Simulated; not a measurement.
Theory: DFT PBE, scalar-relativistic, plane waves, PAW. Settings: cutoff 420 eV, Γ-centred meshes spaced at most about 0.3 Å⁻¹, and about 0.25 Å⁻¹ or finer for metals (2π included), Gaussian smearing. No spin polarisation.

These are static total energies at zero pressure.

Two forms of SiTe₂ were relaxed alike.

A.

Space group P4/nmm:1 (No. 129). a = 5.193 Å, b = 5.193 Å, c = 6.645 Å, α = 90.00°, β = 90.00°, γ = 90.00°
| atom | site | symmetry | x | y | z |
| --- | --- | --- | --- | --- | --- |
| Si | 2c | 4mm | 0.0000 | 0.5000 | 0.8748 |
| Te | 2a | -4m2 | 0.0000 | 0.0000 | 0.0000 |
| Te | 2c | 4mm | 0.0000 | 0.5000 | 0.4958 |

B.

Space group P4_2/mnm (No. 136). a = 6.496 Å, b = 6.496 Å, c = 4.052 Å, α = 90.00°, β = 90.00°, γ = 90.00°
```
atom  site  symmetry       x       y       z
  Si    2a      m.mm  0.0000  0.0000  0.0000
  Te    4f      m.2m  0.3012  0.3012  0.0000
```

Question: Which would you expect to be lower, and how large is the difference?

Answer: A is lower, by 62 meV/atom. A has space group P4/nmm (No. 129), 29.9 Å³/atom and no gap on its mesh; B has the rutile type, space group P4_2/mnm (No. 136), 28.5 Å³/atom and no gap. Counting Te atoms around Si (those within 1.25 times the shortest such distance or 1.15 times the sum of covalent radii), A has Si 5 and B has Si 6. Even the lower one lies +0.19 eV/atom against the reference forms of the elements (uncorrected), so neither is stable at this level. In A, around Si lie 1 Te at 2.52 Å and 4 Te at 2.73 Å; around Te on a site of symmetry -4m2 lie 4 Si at 2.73 Å; around Te on a site of symmetry 4mm lies 1 Si at 2.52 Å. In B, around Si lie 6 Te at 2.73–2.77 Å; around Te lie 3 Si at 2.73–2.77 Å. Both come from invented guesses. The lowest form computed isn't among them: it has the cadmium iodide type, space group P-3m1 (No. 164), 30.4 Å³/atom, is reached from a Materials Project cell and lies 141 meV/atom below the best shown.

Weakly bound directions are ill-defined at this level, which has no dispersion term (P4/nmm), and this can change margins and order among such cells. Spin–orbit coupling, which can matter for Te, is left out. The zero gap of P4/nmm, P4_2/mnm may come from the functional, which often closes small gaps. Cells relaxed within their symmetry can be saddle points. Some candidate types were left out of the draw beforehand, so a known form may be missing.
